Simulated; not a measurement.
# TePd, relaxed

Aim: in TePd, a database entry, slightly rescaled, relax cell and atoms, then read levels, charges and fields where it ends.

All numbers below are computed with an electronic-structure code (DFT, PBE, spin-orbit coupling, plane waves, PAW).

**Experimental background.**

“PdTe a 4.5K Type II BCS Superconductor”, 2014, arxiv:1411.1181 reports, for a powder of TePd at 300 K: lattice constant c 5.6732 ± 0.0004 Å.

The runs below are set against these values where they give the same quantity.

## 1. The cell

It takes space group P6_3/mmc (No. 194, hexagonal). The conventional cell has a = 4.140 Å, b = 4.140 Å, c = 5.680 Å, α = 90.00°, β = 90.00°, γ = 120.00°. Te (site symmetry -6m2) has 6 Pd at 2.78 Å as nearest neighbours. Pd (site symmetry -3m) is surrounded by 6 Te at 2.78 Å and 2 Pd at 2.84 Å.

Structure file:

```xyz
4
Lattice="4.1397 0.0000 0.0000 -2.0698 3.5851 0.0000 0.0000 0.0000 5.6804" Properties=species:S:1:pos:R:3 pbc="T T T"
Te   -0.0002    2.3902    1.4201
Te    2.0696    1.1949    4.2603
Pd    0.0000    0.0000    0.0000
Pd    0.0000    0.0000    2.8402
```

The first density is read from a saved solution for the starting cell.

## 2. The walk to rest

File input.yaml:

```yaml
crystal:
  lattice:
    - [4.139699, 0.0, 0.0]
    - [-2.069849, 3.585087, 0.0]
    - [0.0, 0.0, 5.680425]
  atoms:
    - { symbol: Te, position: [0.3333, 0.6667, 0.25] }
    - { symbol: Te, position: [0.6666, 0.3333, 0.75] }
    - { symbol: Pd, position: [0.0, 0.0, 0.0] }
    - { symbol: Pd, position: [0.0, 0.0, 0.5] }
  symmetry: { tolerance: 0.0003 }
kpoints:
  mp_grid: { grid: [7, 7, 4], shift: [0, 0, 0] }
magnetization:
  noncollinear: true
  spin_orbit: true
scf:
  occupations: { method: fermi_dirac, width: 0.0439 }
  lower_state_search: "off"
hamiltonian:
  pseudopotentials: { kind: paw_fr }
  xc: pbe
basis:
  ecutwfc: 420
  fft_grid_basis: typed
relax:
  max_steps: 60
  cell: { p_target: 0.0 }
output:
  forces: true
  stress: true
  eigenvalues: true
  bader: true
  populations: true
  elf: true
  write_potential: true
  volumetric_format: npy
  dos:
    e_range: [-12, 8]
    de: 0.05
    projected: { site_lists: { Pd: [Pd], Te: [Te] } }
    method: { smearing: { sigma: 0.1, scheme: gaussian } }
  write_density: true
checkpoint:
  read: saved_state
```

On the command line:

```sh
$ dft run input.yaml --threads 2 --pin off --max-ram 3584MiB --backend cpu --events-out ev --progress --plain --runs-dir out
```

The log of the run (excerpt; [...] marks lines left out):

```text
Warning: the atoms were moved onto the symmetric positions of the space group found under crystal.symmetry.tolerance 3.0e-4 (fractional; no operation is sought that the atoms, as they stand in a round, miss by more than twice it, and no atom is moved by as much as it), and the run uses [...]
Warning: checkpoint.read: basis.xc_grid differs: saved 1, current 2 (points along each axis for each point of the dense box; where the key is left out runs that use forces, runs that use the stress, dielectric runs by a finite field, finite-displacement phonons, runs of [...]
Warning: RAYON_NUM_THREADS=2 ignored (pool sized by the plan → 2); use --threads N
[...]
Pseudopotentials: kind: paw_fr
Pseudopotential: Te, paw_fr, valence charge 16, recommended cutoff 420 eV (normal), Te.paw#standard-fr
Pseudopotential: Pd, paw_fr, valence charge 18, recommended cutoff 420 eV (normal), Pd.paw#standard-fr
Functional definition: PBE
[...]
non-collinear run that drives no moment, with spin-orbit: no starting moment large enough to seed its density (crystal.atoms[].spin), no starting occupations that ask for one, no magnetisation constraint and no magnetic field, so the semilocal B_xc is pinned to zero
Crystal: 4 atoms, lattice volume = 84.304 Å³
Basis set: ecut = 420 eV, 1639 PW (Γ), exchange–correlation on 60×60×80 points (8 copies of the dense FFT grid, shifted against one another)
Bands: 82, of which v1, the nominal top of the filled ones, is band 68 counted from 1 (67 counted from 0)
Symmetry: 24 space group operations + 24 with time reversal
Magnetic group: BNS 194.264 (UNI 1494), of the structure as read, at distance tolerance 1.3e-3 Å
k-points: 24 of 196
Projection manifold: j_resolved (fully-relativistic pseudo-atomic orbitals)
[...]
SCF iter   1: F=—  HF=-27916.469193 eV  |F-HF|=—  |Δ(HF+E_count)|=         —  Δρ=5.60e-3  dr2=2.72e-3  dr2_m=0.00e0 (ungated)  ethr=4.55e-6  |M|=0.00e0 ∫|m|=0.00e0 μB  |m|>n=0.0e0 m-floor=0.0e0 τ_xc=0.0e0  β_m=0.30  ⟨swp⟩=2.7  Hψ=6870  notcnv=0
[...]
spin=Noncollinear: Resta preconditioning applied to the charge; magnetization (m_x, m_y, m_z) channels mix plain (no charge-response kernel on spin).
[...]
relax step   1: F+E_penalty+E_count = -27916.49502256 eV  Δ(F+E_penalty+E_count) = +0.000e0 eV  max|allowed force component| = 1.156e-18 eV/Å  Δτ_max = 0.0000 Å  P = +5.300 GPa  Ω = 84.304 Å³  (6 SCF iters, dr2 threshold 1.00e-7 eV, accepted)
[...]
relax step   2: F+E_penalty+E_count = -27916.43027984 eV  Δ(F+E_penalty+E_count) = +6.474e-2 eV  max|allowed force component| = 9.180e-18 eV/Å  Δτ_max = 0.0000 Å  P = -5.762 GPa  Ω = 95.049 Å³  energy of the carried Pulay correction = -3.291e-3 eV  (8 SCF iters, dr2 threshold 4.00e-7 eV, [...]
Projection manifold: j_resolved (fully-relativistic pseudo-atomic orbitals)
[...]
spin=Noncollinear: Resta preconditioning applied to the charge; magnetization (m_x, m_y, m_z) channels mix plain (no charge-response kernel on spin).
[...]
SCF iter   6: F=—  HF=-27916.558385 eV  |F-HF|=—  |Δ(HF+E_count)|=   6.09e-7  Δρ=1.81e-5  dr2=3.96e-7  dr2_m=0.00e0 (ungated)  ethr=8.49e-9  |M|=0.00e0 ∫|m|=0.00e0 μB  |m|>n=0.0e0 m-floor=0.0e0 τ_xc=0.0e0  β_m=0.96  ⟨swp⟩=2.2  Hψ=1419  notcnv=0
```

## 3. The output, continued

The log, continued (excerpt; [...] marks lines left out):

```text
SCF iter   7: F=—  HF=-27916.558386 eV  |F-HF|=—  |Δ(HF+E_count)|=   3.88e-7  Δρ=6.23e-6  dr2=5.58e-8  dr2_m=0.00e0 (ungated)  ethr=5.82e-10  |M|=0.00e0 ∫|m|=0.00e0 μB  |m|>n=0.0e0 m-floor=0.0e0 τ_xc=0.0e0  β_m=0.94  ⟨swp⟩=2.0  Hψ=1601  notcnv=0
[...]
relax step   3: F+E_penalty+E_count = -27916.55838581 eV  Δ(F+E_penalty+E_count) = -6.336e-2 eV  max|allowed force component| = 4.048e-18 eV/Å  Δτ_max = 0.0000 Å  P = -0.701 GPa  Ω = 89.132 Å³  energy of the carried Pulay correction = -1.530e-3 eV  (10 SCF iters, accepted)
[...]
relax step   4: F+E_penalty+E_count = -27916.56003772 eV  Δ(F+E_penalty+E_count) = -1.652e-3 eV  max|allowed force component| = 3.469e-18 eV/Å  Δτ_max = 0.0000 Å  P = -0.015 GPa  Ω = 88.489 Å³  energy of the carried Pulay correction = -1.332e-3 eV  (4 SCF iters, dr2 threshold 4.00e-7 eV, accepted)
[...]
    - [0.0, 0.0, 5.7481911401880135]
  atoms:
    - { symbol: Te, position: [0.3333333333333333, 0.6666666666666666, 0.24999999999999997] }
    - { symbol: Te, position: [0.6666666666666666, 0.3333333333333333, 0.75] }
    - { symbol: Pd, position: [4.279210449528725e-17, -7.126434501860118e-38, -8.829343866890993e-38] }
    - { symbol: Pd, position: [4.279210449528725e-17, 6.979497708007332e-38, 0.49999999999999994] }
--- Löwdin populations: 4 sites ---
  site symbol       q [e]
     0     Te     16.4113
     1     Te     16.4113
     2     Pd     17.3398
     3     Pd     17.3398
  spilling = 0.007320 (of n_electrons = 68.000000)
--- Bader charges: 4 sites ---
  site symbol  charge [e]  shift [e]  m_x [muB]  m_y [muB]  m_z [muB]
     0     Te      0.1656     0.0001     0.0000     0.0000     0.0000
     1     Te      0.1656     0.0001     0.0000     0.0000     0.0000
     2     Pd     -0.1656     0.0001     0.0000     0.0000     0.0000
     3     Pd     -0.1656     0.0001     0.0000     0.0000     0.0000
  estimated error of the sums over rays = 6.2e-4 e
```

Wall time 1.9 min (2 threads of Arm Neoverse V1, shared host); peak memory 0.74 GiB.

Step by step:

```
step  energy from step 1 (eV/cell)  largest force component (eV/Å)  pressure (GPa)  volume (Å³)
   1                        0.0000                          0.0000            5.30        84.30
  2x                        0.0647                          0.0000           -5.76        95.05
   3                       -0.0634                          0.0000           -0.70        89.13
   4                       -0.0650                          0.0000           -0.02        88.49
   5                       -0.0661                          0.0000           -0.03        88.49
```

Step 1 is the start. Step 5 repeats the geometry before on a plane-wave basis chosen anew for that cell, so the energy can jump there without any move; the table keeps such jumps. 1 step was tried and not accepted (marked x).

| input's cell | before | after | change |
| --- | --- | --- | --- |
| a (Å) | 4.140 | 4.216 | +1.8 % |
| b (Å) | 4.140 | 4.216 | +1.8 % |
| c (Å) | 5.680 | 5.748 | +1.2 % |
| volume (Å³/atom) | 21.08 | 22.12 | +5.0 % |

## 4. Density of states

Counts of states in windows (eV from the Fermi level; Gaussian smearing of 0.1 eV), total and projected:

```
from    to  total  Pd d  Te p
-4.5  -4.0   2.60  1.58  0.97
-4.0  -3.5   3.31  2.21  1.00
-3.5  -3.0   2.25  1.51  0.67
-3.0  -2.5   3.95  3.67  0.22
-2.5  -2.0   3.62  3.26  0.28
-2.0  -1.5   2.38  1.88  0.42
-1.5  -1.0   1.77  1.03  0.63
-1.0  -0.5   1.07  0.57  0.43
-0.5   0.0   1.51  0.61  0.79
 0.0   0.5   0.91  0.30  0.53
 0.5   1.0   1.21  0.35  0.78
 1.0   1.5   1.25  0.33  0.84
 1.5   2.0   0.58  0.15  0.41
 2.0   2.5   0.09  0.02  0.06
 2.5   3.0   0.13  0.00  0.00
 3.0   3.5   0.20  0.01  0.01
```

## 5. Charges

Gathered by element (positive charge: electrons given up): Löwdin charges also hold the electrons that the projection spills.

```
element  atoms  Bader charge (e)  Bader volume (Å³)  Löwdin charge (e)
     Te      2             +0.17               25.8              -0.41
     Pd      2             -0.17               18.5              +0.66
```

The Löwdin projection spills 0.7 % of the electrons and depends on the orbitals chosen; where it disagrees with Bader's partition, neither is an observable.

## 6. Maps of the fields

Maps in the plane spanned by b and c at height 0.000 along a (axes of the input's cell), one cell: b runs left to right (13 points from zero), c bottom to top (17 points), 90° apart. These are the smooth PAW fields, not the true ones near the nuclei.

Valence density. Ten steps from '0' (0.11 e/Å³) to '9' (13.80 e/Å³), finer at the low end (step k begins (100^(k/10) - 1)/99 of the way up):
```
9963100001369
7642100001246
3211111111112
1110111111011
2110111111011
5421111111124
8852100001258
9973100001379
9973100001379
8852100001258
5421111111124
2110111111011
1110111111011
3211111111112
7642100001246
9963100001369
9973100001379
```

ELF less spin currents. Ten even steps from '0' (0.16) to '9' (0.54):
```
7982111111289
9841246642148
2101489984101
0002699996200
0002589985200
7511368863115
9971134431179
3793000000397
3793000000397
9971134431179
7511368863115
0002589985200
0002699996200
2101489984101
9841246642148
7982111111289
1694000000496
```

Atoms within 0.2 Å of the plane, in fractions of b and c: Pd at (1.00, 1.00), Pd at (0.00, 0.50).

## 7. Summary of results

```
                                                 quantity                                                                       value
                                                    moves                                                                           2
                                            energy gained                                                               16.3 meV/atom
                                             largest move                                                                      0.00 Å
                     space group (0.01 Å), before / after                                                         P6_3/mmc / P6_3/mmc
                                                     cell  a = 4.216 Å, b = 4.216 Å, c = 5.748 Å, α = 90.00°, β = 90.00°, γ = 120.00°
                                                   volume                                                      22.12 Å³/atom (+5.0 %)
                                      pressure at the end                                                                   -0.03 GPa
           formation energy (elements from separate runs)                                                               -0.34 eV/atom
                                                character                                                                       metal
density of states, mean within 0.25 eV of the Fermi level                                                         2.6 per eV per cell
                                            Bader charges                                                        Te +0.17, Pd -0.17 e
                                                  moments                                                                        none
```

What this shows: The volume grew by 5.0 %, and the atoms end where they began within the cell; the energy fell by 16.3 meV per atom. The run held to 24 symmetry operations, so a lower structure without them is not ruled out. The cell is metallic; within 0.25 eV of the Fermi level the density of states averages 2.6 per eV per cell, mostly Te p (57 %) and Pd d (34 %). By Bader's partition Te gives up most (+0.17 e) and Pd takes most (-0.17 e). Against the elements' reference phases (Te trigonal tellurium, Pd fcc; separate runs with the same functional) the formation energy is -0.34 eV per atom, so it holds against falling apart into elements.

Against the measured lattice constant c of TePd, 5.6732 Å (300 K; powder; “PdTe a 4.5K Type II BCS Superconductor”, 2014, arxiv:1411.1181), the calculated 5.748 Å is off by +1.3 %. 2 values of this kind are on record (5.671 to 5.6732 Å); this one was drawn at random among those near their median, those with a stated uncertainty first. The calculation has no thermal expansion or zero-point motion, which count for tenths of a per cent.
